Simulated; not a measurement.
The following input was run with an electronic-structure code.

```yaml
crystal:
  lattice:
    - [4.1075228786, 0.0, 0.0]
    - [-2.0537614393, 3.5572191595, 0.0]
    - [0.0, 0.0, 6.827649]
  atoms:
    - { symbol: Zn, position: [0.33333333, 0.66666667, 0.989503] }
    - { symbol: Cd, position: [0.0, 0.0, 0.51697] }
    - { symbol: Se, position: [0.33333333, 0.66666667, 0.353565] }
    - { symbol: S, position: [0.0, 0.0, 0.891962] }
basis:
  ecutwfc: 420
kpoints:
  mp_grid: { grid: [12, 12, 6] }
hamiltonian:
  xc: pbe
scf:
  occupations: { method: gaussian, width: 0.02 }
output:
  forces: true
  stress: true
  eigenvalues: true
  populations: true
```

Command:
```bash
dft run input.yaml --threads 1 --pin off --max-ram 2560MiB --backend cpu --events-out ev --progress --plain --runs-dir out
```

All numbers below come from an electronic-structure code, DFT PBE, scalar-relativistic, plane waves, PAW.

Abridged output:

```
Pseudopotentials: kind: paw
Pseudopotential: Zn, paw, valence charge 12, recommended cutoff 420 eV (normal)
Pseudopotential: Cd, paw, valence charge 20, recommended cutoff 420 eV (normal)
Pseudopotential: Se, paw, valence charge 16, recommended cutoff 420 eV (normal)
Pseudopotential: S, paw, valence charge 6, recommended cutoff 420 eV (normal)
Functional definition: PBE
Crystal: 4 atoms, lattice volume = 99.761 Å³
Basis set: ecut = 420 eV, 1943 PW (Γ), exchange–correlation on 60×60×96 points (8 copies of the dense FFT grid, shifted against one another)
Bands: 33, of which v1, the nominal top of the filled ones, is band 27 counted from 1 (26 counted from 0)
Symmetry: 6 space group operations
Space group: P3m1 (ITA 156), of the structure as read, at distance tolerance 4.6e-5 Å
k-points: 100 of 864 (time reversal used)
Initial density: superposition of atomic densities (neutral atoms: chi_scale 0, normalization atom), corrected by the library's trained network
Initial wavefunctions: pseudopotential atomic-orbital guess
Functional: x = pbe(κ = 0.804, μ = 0.21951497), c = pbe(β = 0.06672455)
SCF iter   1: F=—  HF=-17947.201423 eV  |F-HF|=—  |Δ(HF+E_count)|=         —  Δρ=7.19e-4  dr2=8.90e-4  ethr=1.77e-3  ⟨swp⟩=6.3  Hψ=13518  notcnv=0
SCF iter   2: F=—  HF=-17947.202515 eV  |F-HF|=—  |Δ(HF+E_count)|=   1.09e-3  Δρ=4.69e-4  dr2=3.18e-4  ethr=1.65e-6  ⟨swp⟩=2.1  Hψ=6241  notcnv=0  defer=37
SCF iter   3: F=—  HF=-17947.202604 eV  |F-HF|=—  |Δ(HF+E_count)|=   8.93e-5  Δρ=3.07e-4  dr2=6.95e-5  ethr=5.89e-7  ⟨swp⟩=2.0  Hψ=4950  notcnv=0  defer=37
SCF iter   4: F=—  HF=-17947.202563 eV  |F-HF|=—  |Δ(HF+E_count)|=   4.11e-5  Δρ=1.08e-4  dr2=1.42e-5  ethr=1.29e-7  ⟨swp⟩=2.0  Hψ=4242  notcnv=0  defer=37
SCF iter   5: F=—  HF=-17947.202565 eV  |F-HF|=—  |Δ(HF+E_count)|=   1.89e-6  Δρ=5.44e-5  dr2=4.20e-6  ethr=2.63e-8  ⟨swp⟩=2.0  Hψ=4148  notcnv=0  defer=37
SCF iter   6: F=—  HF=-17947.202569 eV  |F-HF|=—  |Δ(HF+E_count)|=   4.14e-6  Δρ=1.71e-5  dr2=4.69e-7  ethr=7.77e-9  ⟨swp⟩=2.0  Hψ=4599  notcnv=0  defer=37
SCF iter   7: F=-17947.202570 eV  HF=-17947.202569 eV  |F-HF|=5.82e-8  |Δ(HF+E_count)|=   5.91e-7  Δρ=6.02e-6  dr2=4.60e-8  ethr=1.85e-10  ⟨swp⟩=6.0  Hψ=15063  notcnv=0
SCF 1 converged in 7 iterations: F = -17947.202570 eV  dr2 = 4.60e-8
SCF converged after 7 iterations
Free energy (F): -17947.202570 eV
Harris-Foulkes:  -17947.202569 eV  (|F-HF|=5.82e-8)
Internal energy: -17947.202570 eV  (E = F + TS)
E sigma→0 (E₀):  -17947.202570 eV
Fermi energy:    6.841991 eV
--- Per-component energies (eV) ---
  E_band       = -912.352434
  E_kinetic    = 859.673820
  E_local      = -9016.493478  (includes V_loc(G=0)·N_el)
  E_nonlocal   = 81.483817
  E_hartree    = 4173.174922
  E_xc         = -513.983157
  E_vxc        = -457.527030  (∫ρ·V_xc dr)
  E_paw        = -8424.452510  (= ΣΔE_a)
  E_vpaw       = -725.851909  (= ΣTr[D̂ρ^β])
  E_aug_tail   = -0.000922  (compensation charges beyond the density's cutoff)
  E_ewald      = -5106.605063
  E_smearing   =  0.000000  (= −TS)
--- Forces (eV/Å), atoms counted from 1 ---
  atom   1  Zn     0.00000000     0.00000000     0.03595291
  atom   2  Cd     0.00000000     0.00000000    -0.00317791
  atom   3  Se     0.00000000     0.00000000    -0.01312069
  atom   4  S      0.00000000     0.00000000    -0.01961536
--- Stress (GPa, compression-positive) ---
       -0.487434       0.000000       0.000000
        0.000000      -0.487434       0.000000
        0.000000       0.000000      -0.346254
  P = ⅓ Tr σ = -0.4404 GPa (-4.404 kbar)
--- Band table (eV; the first three rows and the last of 100) ---
  k-point 0: bands = ["-95.1323", "-56.2086", "-56.2086", "-56.1902", "-40.1014", "-40.0902", "-40.0902", "-40.0616", "-40.0616", "-6.3219", "-5.7225", "-1.3754", "-1.3754", "-1.2126", "-1.0738", "-1.0738", "-0.0577", "-0.0577", "0.2015", "0.2210", "0.2210", "1.6222", "5.1731", "5.1731", "5.9980", "6.5498", "6.5498", "7.1337", "8.9981", "12.2022", "12.2022", "12.4389", "13.7680"]
  k-point 1: bands = ["-95.1323", "-56.2086", "-56.2086", "-56.1902", "-40.1014", "-40.0902", "-40.0902", "-40.0616", "-40.0616", "-6.2910", "-5.7583", "-1.3755", "-1.3755", "-1.2418", "-1.0742", "-1.0742", "-0.0575", "-0.0575", "0.1294", "0.2209", "0.2209", "1.9017", "5.1964", "5.1964", "5.3900", "6.5170", "6.5170", "7.6456", "9.0753", "12.1734", "12.2281", "12.2281", "13.6429"]
  k-point 2: bands = ["-95.1323", "-56.2086", "-56.2086", "-56.1902", "-40.1014", "-40.0902", "-40.0902", "-40.0616", "-40.0616", "-6.2119", "-5.8472", "-1.3757", "-1.3757", "-1.2978", "-1.0750", "-1.0750", "-0.0572", "-0.0572", "0.0296", "0.2208", "0.2208", "2.5761", "4.4234", "5.2466", "5.2466", "6.4481", "6.4481", "8.2234", "9.3105", "11.7361", "12.2958", "12.2958", "13.4002"]
  k-point 99: bands = ["-95.1322", "-56.2090", "-56.2089", "-56.1901", "-40.1013", "-40.0903", "-40.0902", "-40.0615", "-40.0615", "-5.6347", "-5.5956", "-1.3106", "-1.1366", "-1.1319", "-1.0828", "-0.7888", "0.0598", "0.1517", "0.1545", "0.2110", "0.4229", "1.7144", "2.4218", "3.3428", "4.1614", "4.9798", "5.1290", "10.0683", "10.1964", "11.7080", "11.8901", "12.6681", "13.9199"]
--- Löwdin populations: 4 sites ---
  site symbol q [e]
     0     Zn     10.7600
     1     Cd     18.7654
     2     Se     17.0492
     3      S      7.0419
  spilling = 0.007103 (of n_electrons = 54.000000)
```

Self-consistency was reached.

It took 63 s on 1 thread of Arm Neoverse N1, on a shared host, peak memory 0.58 GiB.